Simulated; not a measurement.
Calculated gradients around a point defect for ZnSe with iodine replacing Se

Defect: iodine replacing Se, cell charge +1, 54 atoms; a supercell of ZnSe (zinc blende type, F-43m) built from a structure deposited in the COD, with the ions relaxed around the defect (PBE).

Space group F-43m (No. 216); a = 17.0028 Å.

| site | Wyckoff | site symmetry | x | y | z |
| --- | --- | --- | --- | --- | --- |
| Zn1 | 16e | .3m | 0.4064 | 0.0936 | 0.4064 |
| Zn3 | 24g | 2.mm | 0.7500 | 0.0841 | 0.7500 |
| Zn5 | 48h | ..m | 0.7516 | 0.9170 | 0.5830 |
| Zn14 | 4d | -43m | 0.7500 | 0.7500 | 0.7500 |
| Zn18 | 16e | .3m | 0.0833 | 0.5833 | 0.9167 |
| I | 4a | -43m | 0.5000 | 0.0000 | 0.5000 |
| Se29 | 48h | ..m | 0.6679 | 0.9986 | 0.6679 |
| Se32 | 16e | .3m | 0.8332 | 0.8332 | 0.6668 |
| Se36 | 16e | .3m | 0.1666 | 0.6666 | 0.8334 |
| Se42 | 24f | 2.mm | 0.0000 | 0.6661 | 0.0000 |

One atom of each set is listed; the run and its k-mesh use a cell of 54 atoms with edges of 12.02, 12.02, 12.02 Å.

Method: Kohn–Sham DFT, PBE, plane waves and PAW (field gradients read without the response of the frozen cores, which leaves them typically 4 to 6 % off), scalar-relativistic, 420 eV cutoff, Γ-centred 3×3×3 k-points, Fermi–Dirac smearing 0.01 eV, cell charge +1.

V_zz is the principal component of the electric field gradient with the largest magnitude, η = (V_xx − V_yy)/V_zz and C_Q = eQV_zz/h.

Moments used: Q(127I) = -688.2 mb; Q(67Zn) = 122.0 mb. A dash for C_Q marks nuclei without such a moment.

(1) List the sites by distance from the defect with their parameters.

Results:

(1) The run is not spin-polarised.

```csv
site,atoms alike,distance (Å),to the next image (Å),V_zz (10²¹ V/m²),η,C_Q (MHz)
I,1,0.00,12.02,0.00,–,0
Zn1,4,2.76,9.90,7.21,0.00,21.3
Se29,12,4.04,7.99,2.87,0.36,–
Zn5,12,4.72,8.37,-0.63,0.55,-1.85
Se42,6,5.68,8.96,0.47,0.43,–
Zn3,6,6.18,6.18,0.38,0.18,1.11
Se32,4,6.94,6.94,-0.064,0.00,–
Zn14,1,7.36,7.36,0.00,–,0
```

The nearest sites are listed, then the nearest (where missing) and the farthest of each element: 8 of 10 sites, with |V_zz| up to 0.18 on the others.

In the pure host every site is cubic and has no gradient, so all of these come from the defect and its images.

The impurity has 4 Zn at 2.76 Å.

The defect repeats with the cell of 54 atoms, so it feels its images. Zn3, Se32 and Zn14 lie about as near to a second image as to the first, so V_zz and η there (zeros too) aren't those beside a lone defect. The relaxation keeps the site symmetry -43m of the start, so the impurity can't leave its site; a start off the site could end lower. A uniform background compensates the cell's charge. Without spin–orbit coupling the gradients at and beside I can be off by some per cent, at some sites by more.

Run time: the run behind this (54 atoms in its input) took 3.3 min (wall time) on 4 threads of Intel Xeon 6975P-C (Granite Rapids), with a peak memory of 5.6 GiB. Launch command: `dft run input.yaml --threads 4 --pin off --max-ram 8192MiB --backend cpu --events-out ev --progress --plain --runs-dir out`. The machine was shared, so the time is rough. The program was a development build.
